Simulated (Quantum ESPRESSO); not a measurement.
TiRh:

```
Rh Ti
1.0
     2.98800    0.00000    0.00000
     0.00000    2.98800    0.00000
     0.00000    0.00000    3.35000
Rh Ti
1 1
Direct
  0.00000 0.00000 0.00000
  0.50000 0.50000 0.50000
```

- Program: Quantum ESPRESSO 7.5
- Task: single point
- Functional: PBE
- Potentials or basis: SSSP 1.3 efficiency PBE
- Cutoff: 816 eV
- Density cutoff: 5987 eV
- k mesh: 9 × 9 × 8
- Occupations: fermi-dirac, width 0.05 eV
- Spin: no spin polarisation

On this cell: pressure 0.0 GPa; largest force under 0.003 eV/Å; band gap on the k mesh none (metal or under the smearing width).

The same run follows on a disturbed copy (atoms moved at random, drawn with an rms of 0.05 Å):

```
Rh Ti
1.0
     2.98800    0.00000    0.00000
     0.00000    2.98800    0.00000
     0.00000    0.00000    3.35000
Rh Ti
1 1
Direct
  0.99333 0.00013 0.00863
  0.48819 0.50090 0.50897
```

What does the disturbed cell give?

The energy (extrapolated to zero smearing) moves by +0.2 meV/atom; pressure 0.1 GPa; largest force 0.061 eV/Å; band gap on the k mesh none (metal or under the smearing width).

Forces in eV/Å, atoms in the order of the input:
```
Rh  -0.060  0.009  0.005
Ti   0.060 -0.009 -0.005
```

Stress tensor (GPa, compression positive):
```
-0.82  0.00  0.00
 0.00 -0.80  0.00
 0.00  0.00  1.79
```

Run times: of two timed runs behind this (PBE single point; inputs of 2 atoms), the shorter took 51 s of wall time and the longer 3.3 min, on one thread of Arm Neoverse V1. Launch command of the longer: `OMP_NUM_THREADS=1 pw.x -in pw.in > pw.out`. The hosts were shared with other jobs, which can slow a run.
